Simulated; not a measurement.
**SiO2 (Quartz): further runs on the relaxed cell**

The task here is to estimate one member of a computed series from the others.

Method: DFT PBE, scalar-relativistic, plane waves, PAW.

1 further run of the same task is left out (set aside as unsound or not needed).

**The structure to begin with**

Symmetry: P3_121, No. 152, trigonal system. Conventional cell: a = 5.018 Å, b = 5.018 Å, c = 5.509 Å, α = 90.00°, β = 90.00°, γ = 120.00°. Si (site symmetry 2) is surrounded by 4 O at 1.63 Å. Around O (site symmetry 1) lie 2 Si at 1.63 Å.

As a file:

```cif
data_structure
_symmetry_space_group_name_H-M 'P 1'
_symmetry_Int_Tables_number 1
_cell_length_a 5.0183
_cell_length_b 5.0183
_cell_length_c 5.5089
_cell_angle_alpha 90.000
_cell_angle_beta 90.000
_cell_angle_gamma 120.000
_cell_volume 120.15
loop_
_atom_site_label
_atom_site_type_symbol
_atom_site_fract_x
_atom_site_fract_y
_atom_site_fract_z
_atom_site_occupancy
Si1 Si 0.52364 0.00000 0.33333 1
Si2 Si 0.00000 0.52364 0.66667 1
Si3 Si 0.47636 0.47636 0.00000 1
O1 O 0.15827 0.41441 0.87239 1
O2 O 0.58559 0.74386 0.20573 1
O3 O 0.25614 0.84173 0.53906 1
O4 O 0.41441 0.15827 0.12761 1
O5 O 0.74386 0.58559 0.79427 1
O6 O 0.84173 0.25614 0.46094 1
```

This cell was relaxed beforehand with the same method: volume 13.35 Å³/atom, gap on the mesh 5.68 eV.

The first run:

The input, input.yaml:

```yaml
crystal:
  lattice:
    - [5.0183288634, 0.0, 0.0]
    - [-2.5091644317, 4.3460002803, 0.0]
    - [0.0, 0.0, 5.508912226]
  atoms:
    - { symbol: Si, position: [0.5236371975, 0.0, 0.3333333333] }
    - { symbol: Si, position: [0.0, 0.5236371975, 0.6666666667] }
    - { symbol: Si, position: [0.4763628025, 0.4763628025, 0.0] }
    - { symbol: O, position: [0.1582731994, 0.4144108977, 0.872394517] }
    - { symbol: O, position: [0.5855891023, 0.7438623017, 0.2057278503] }
    - { symbol: O, position: [0.2561376983, 0.8417268006, 0.5390611837] }
    - { symbol: O, position: [0.4144108977, 0.1582731994, 0.127605483] }
    - { symbol: O, position: [0.7438623017, 0.5855891023, 0.7942721497] }
    - { symbol: O, position: [0.8417268006, 0.2561376983, 0.4609388163] }
basis:
  ecutwfc: 420
kpoints:
  mp_grid: { grid: [6, 6, 4] }
hamiltonian:
  xc: pbesol
scf:
  occupations: { method: gaussian, width: 0.02 }
output:
  forces: true
  stress: true
  eigenvalues: true
relax:
  adjacent_minimum: "off"
  f_tol: 0.005
  max_steps: 50
  cell: { stress_tol: 0.05 }
```

Command:

```bash
$ dft run input.yaml --threads 4 --pin off --max-ram 10240MiB --backend cpu --events-out ev --progress --plain --runs-dir out
```

Among the steps run: Relaxing with PBEsol; The cell under LDA; Relaxing with PBE+D3(BJ).

One of the session's tables, all rows but one given; the rest of the session is left out.

| functional | a (Å) | b (Å) | c (Å) | volume (Å³/atom) | gap on the mesh (eV) |
| --- | --- | --- | --- | --- | --- |
| PBE | 5.018 | 5.018 | 5.509 | 13.35 | 5.68 |
| PBEsol | ? | ? | ? | ? | ? |
| LDA | 4.867 | 4.867 | 5.366 | 12.23 | 5.83 |
| PBE+D3(BJ) | 4.920 | 4.920 | 5.424 | 12.63 | 5.83 |

Q: Estimate the row for PBEsol from the others.

**Answer.** a (Å): 4.953; b (Å): 4.953; c (Å): 5.444; volume (Å³/atom): 12.85; gap on the mesh (eV): 5.72. In the column «a (Å)» it lies between PBE+D3(BJ) (4.920) and PBE (5.018).

The volumes rise in the order LDA, PBE+D3(BJ), PBEsol, PBE, over 9.2 %. PBE+D3(BJ) comes nearest to the reported cell (+0.4 %).

Wall time of the runs with 9 atoms in the input, where recorded: PBE cell relaxation, 16 s; PBEsol cell relaxation, 21 s; PBE+D3(BJ) cell relaxation, 24 s; LDA cell relaxation, 27 s. They ran on 4 threads of Arm Neoverse V1 or Intel Xeon Platinum 8488C (Sapphire Rapids). The times give a sense of scale, and aren't a controlled comparison. The hosts were shared with other jobs. The program was a development build.
